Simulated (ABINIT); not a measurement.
**GeSe: single point with PBE**

Crystal: GeSe.

```
Se Ge
1.0
     0.00000    2.80845    2.80845
     2.80845    0.00000    2.80845
     2.80845    2.80845    0.00000
Se Ge
1 1
Direct
  0.50000 0.50000 0.50000
  0.00000 0.00000 0.00000
```

Measurements of this composition are mostly on another form, of space group No. 62.

```
Program             : ABINIT 10.8.3 (patched build)
Task                : single point
Functional          : PBE
Potentials or basis : JTH PAW PBE v2.0
Cutoff              : 435 eV
k mesh              : 6 × 6 × 6
Occupations         : fermi-dirac, width 0.05 eV
Spin                : no spin polarisation
Fine-grid cutoff    : 870.764 eV
```

| Property | Result |
| --- | --- |
| Band gap on the k mesh | 0.15 eV, direct |
| Valence electrons inside the program's atomic spheres | Se 3.91; Ge 12.05 |

Levels at points of the mesh, in eV from the valence-band top:
```
           k point  band 8  band 9  band 10  band 11  band 12  band 13
(0.00, 0.00, 0.00)   -2.35   -2.35    -2.35     4.08     4.08     4.08
(0.50, 0.00, 0.00)   -2.09   -2.09     0.00     0.15     0.60     0.60
(0.50, 0.50, 0.00)   -6.42   -4.20    -4.20     2.81     5.61     5.61
```

It took 6.5 s on 1 thread of Intel(R) Xeon(R) 6975P-C (Granite Rapids) (shared host), peak memory 0.1 GiB.

 A k mesh can miss the band edges.
